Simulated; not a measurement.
**Gd and Lu sharing the Gd sites of GdBi2BrO4**

All numbers are calculated (PBEsol+U (Gd 6 eV), collinear spin where a start has a moment, no spin-orbit coupling; PAW set soft_2, 420 eV, k-mesh 2×2×2), not measured.

End member GdBi2BrO4, relaxed:

```yaml
crystal:
  lattice:
    - [-7.78022, 0.00000, 0.00000]
    - [0.00000, -7.78022, 0.00000]
    - [0.00000, 0.00000, 9.13088]
  atoms:
    - { symbol: Gd, position: [0.50000, 0.50000, 0.00000] }
    - { symbol: Gd, position: [0.50000, 0.00000, 0.00000] }
    - { symbol: Gd, position: [0.00000, 0.50000, 0.00000] }
    - { symbol: Gd, position: [0.00000, 0.00000, 0.00000] }
    - { symbol: Bi, position: [0.25000, 0.25000, 0.72589] }
    - { symbol: Bi, position: [0.25000, 0.75000, 0.72589] }
    - { symbol: Bi, position: [0.75000, 0.25000, 0.72589] }
    - { symbol: Bi, position: [0.75000, 0.75000, 0.72589] }
    - { symbol: Bi, position: [0.25000, 0.25000, 0.27411] }
    - { symbol: Bi, position: [0.25000, 0.75000, 0.27411] }
    - { symbol: Bi, position: [0.75000, 0.25000, 0.27411] }
    - { symbol: Bi, position: [0.75000, 0.75000, 0.27411] }
    - { symbol: Br, position: [0.00000, 0.50000, 0.50000] }
    - { symbol: Br, position: [0.00000, 0.00000, 0.50000] }
    - { symbol: Br, position: [0.50000, 0.50000, 0.50000] }
    - { symbol: Br, position: [0.50000, 0.00000, 0.50000] }
    - { symbol: O, position: [0.25000, 0.50000, 0.84639] }
    - { symbol: O, position: [0.25000, 0.00000, 0.84639] }
    - { symbol: O, position: [0.75000, 0.50000, 0.84639] }
    - { symbol: O, position: [0.75000, 0.00000, 0.84639] }
    - { symbol: O, position: [0.50000, 0.25000, 0.84639] }
    - { symbol: O, position: [0.50000, 0.75000, 0.84639] }
    - { symbol: O, position: [0.00000, 0.25000, 0.84639] }
    - { symbol: O, position: [0.00000, 0.75000, 0.84639] }
    - { symbol: O, position: [0.25000, 0.50000, 0.15361] }
    - { symbol: O, position: [0.25000, 0.00000, 0.15361] }
    - { symbol: O, position: [0.75000, 0.50000, 0.15361] }
    - { symbol: O, position: [0.75000, 0.00000, 0.15361] }
    - { symbol: O, position: [0.50000, 0.25000, 0.15361] }
    - { symbol: O, position: [0.50000, 0.75000, 0.15361] }
    - { symbol: O, position: [0.00000, 0.25000, 0.15361] }
    - { symbol: O, position: [0.00000, 0.75000, 0.15361] }
```

The end members, relaxed in this structure: Gd: 17.27 Å³ an atom, gap 1.16 eV; Lu: 16.71 Å³ an atom, gap 1.27 eV. The 4 Gd sites of a small cell are then shared in one or more ways, and cell and atoms relax.

```json
{"sites taken": "1 Gd, 3 Lu", "mixing energy (meV a mixed site)": "4.8", "volume (Å³ an atom)": "16.84", "volume over the mean of the ends (%)": "0.0", "gap (eV)": "1.23", "gap over the mean of the ends (eV)": "-0.01", "moment (μB)": "7.0"}
{"sites taken": "3 Gd, 1 Lu", "mixing energy (meV a mixed site)": "5.7", "volume (Å³ an atom)": "17.14", "volume over the mean of the ends (%)": "0.0", "gap (eV)": "1.19", "gap over the mean of the ends (eV)": "0.00", "moment (μB)": "21.0"}
{"sites taken": "2 Gd, 2 Lu", "mixing energy (meV a mixed site)": "13", "volume (Å³ an atom)": "16.99", "volume over the mean of the ends (%)": "0.0", "gap (eV)": "1.21", "gap over the mean of the ends (eV)": "0.00", "moment (μB)": "14.0"}
```

Every mixed cell lies above the end members, so without entropy the two would rather stay apart in this structure. As a regular solution, energy = Ω x (1 − x), this gives Ω of 26 to 51 meV a site; such a solution mixes fully above Ω/2k, here about 210 K, by these few small cells.

One relaxed mixed cell (GdLuBi4Br2O8):

```
mixed
1.0
    -7.7268    0.0000    0.0000
     0.0000   -7.7266    0.0000
    -0.0001    0.0000    9.1077
Lu Gd Bi Br O
2 2 8 4 16
Direct
  0.5007 0.5002 0.9998
  0.0007 0.0002 0.9998
  0.5007 0.0002 0.9998
  0.0007 0.5002 0.9998
  0.2507 0.2502 0.7274
  0.2507 0.7502 0.7274
  0.7507 0.2502 0.7274
  0.7507 0.7502 0.7274
  0.2507 0.2502 0.2722
  0.2507 0.7502 0.2722
  0.7507 0.2502 0.2722
  0.7507 0.7502 0.2722
  0.0007 0.5002 0.4998
  0.0007 0.0002 0.4999
  0.5007 0.5002 0.4998
  0.5007 0.0002 0.4999
  0.2544 0.5002 0.8497
  0.2470 0.0002 0.8497
  0.7470 0.5002 0.8497
  0.7544 0.0002 0.8497
  0.5007 0.2539 0.8497
  0.5007 0.7465 0.8497
  0.0007 0.2465 0.8497
  0.0007 0.7539 0.8497
  0.2544 0.5002 0.1499
  0.2471 0.0002 0.1499
  0.7471 0.5002 0.1499
  0.7544 0.0002 0.1499
  0.5007 0.2539 0.1499
  0.5007 0.7465 0.1499
  0.0007 0.2465 0.1499
  0.0007 0.7539 0.1499
```

Caveats: open f or d shells may hold a state above the lowest; a small cell repeats its arrangement periodically, so this isn't a truly random crystal; the end members kept the symmetry of the structure while the mixed cells were free to distort, which can lower these; an end member made by putting another element on the site need not exist, and other phases weren't compared; gaps are taken on the k mesh.

Gd and Lu mix at little cost here: volume and gap run almost linearly between the end members, and the small positive mixing energy probably reflects size mismatch. Both ions are trivalent and bond alike, but the lanthanide contraction makes Lu smaller, and in the relaxed mixed cell the oxygens bridging the two shift towards Lu. The moments fit half-filled 4f shells on Gd and filled ones on Lu.

A single Ω describes the series poorly, since the equal mixture costs more than twice as much as either other composition. Its cell is a checkerboard in which every nearest in-plane cation pair is unlike, which suggests that the energy depends on arrangement as well as composition. A random alloy at this ratio may therefore cost less. Even the upper Ω puts full mixing well below usual solid-state synthesis temperatures, so demixing on this sublattice would probably be hindered by slow cation diffusion. The slight widening of the gap towards Lu probably follows the lattice contraction, acting on band edges of mainly Bi, O and Br character.

Wall times, where recorded: PBEsol cell relaxation (8 atoms), 5.1 s; PBEsol single point (32 atoms), 9.6 s; PBEsol+U single point (32 atoms), 24 s; PBEsol+U cell relaxation (4 runs, 8 to 32 atoms), 42 s to 2.9 min each. They ran on 8 threads of Intel Xeon Platinum 8259CL (Skylake/Cascade Lake). Launch command: `dft run input.yaml --threads 8 --pin off --max-ram 14336MiB --backend cpu --events-out ev --progress --plain --runs-dir out`. This isn't a like-for-like benchmark. The hosts were shared, so the times are rough. The program was a development build.
